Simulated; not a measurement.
**Na4Ti5O12, one structure, two calculations**

Cell: a computed structure from the Materials Project (it need not be an observed phase).

```cif
data_Na4Ti5O12
_symmetry_space_group_name_H-M 'P-3'
_symmetry_Int_Tables_number 147
_cell_length_a 5.3154
_cell_length_b 5.3154
_cell_length_c 9.5436
_cell_angle_alpha 90.000
_cell_angle_beta 90.000
_cell_angle_gamma 120.000
loop_
_atom_site_label
_atom_site_type_symbol
_atom_site_symmetry_multiplicity
_atom_site_Wyckoff_symbol
_atom_site_fract_x
_atom_site_fract_y
_atom_site_fract_z
Na1 Na 2 d 0.6667 0.3333 0.4005
Na3 Na 2 c 0.0000 0.0000 0.8099
Ti5 Ti 2 d 0.3333 0.6667 0.9720
Ti6 Ti 1 b 0.0000 0.0000 0.5000
Ti7 Ti 2 d 0.3333 0.6667 0.2823
O10 O 6 g 0.4275 0.0166 0.8778
O13 O 6 g 0.7632 0.0953 0.6213
```

One atom of each set is listed.

First run. The numbers come from a DFT calculation (PBE, plane waves and PAW, scalar-relativistic, 420 eV cutoff, Γ-centred 5×5×3 k-points, Fermi–Dirac smearing 0.02 eV).

```csv
site,V_zz (10²¹ V/m²),η
Na1,1.37,0.00
Na3,0.65,0.00
Ti5,-0.12,0.00
Ti6,-1.08,0.00
Ti7,0.59,0.00
O10,1.55,0.96
O13,1.80,0.11
```

Second run. The same atoms and settings, except that the functional is r2SCAN and the cutoff is 500 eV.

Q: What does the second run give?

A: 

```tsv
site	V_zz	η	change of V_zz
Na1	1.47	0.00	+0.10
Na3	0.68	0.00	+0.03
Ti5	-0.093	0.00	+0.02
Ti6	-1.03	0.00	+0.05
Ti7	0.58	0.00	-0.01
O10	1.63	0.95	+0.08
O13	2.08	0.10	+0.28
```

The largest change of V_zz is on O13, from 1.80 to 2.08. In per cent, |V_zz| changes by +4 to +7 on Na, -5 to -1 on Ti, +5 to +16 on O (all sites that start above 0.5).

Time and hardware: of two timed runs behind this (inputs of 21 atoms), the shorter needed 38 s of wall time and the longer 66 s, on one thread of Arm Neoverse V1. Launch command: `dft run input.yaml --threads 1 --pin off --max-ram 2560MiB --backend cpu --events-out ev --progress --plain --runs-dir out`. The hosts were shared, so the times are rough. The program was a development build.
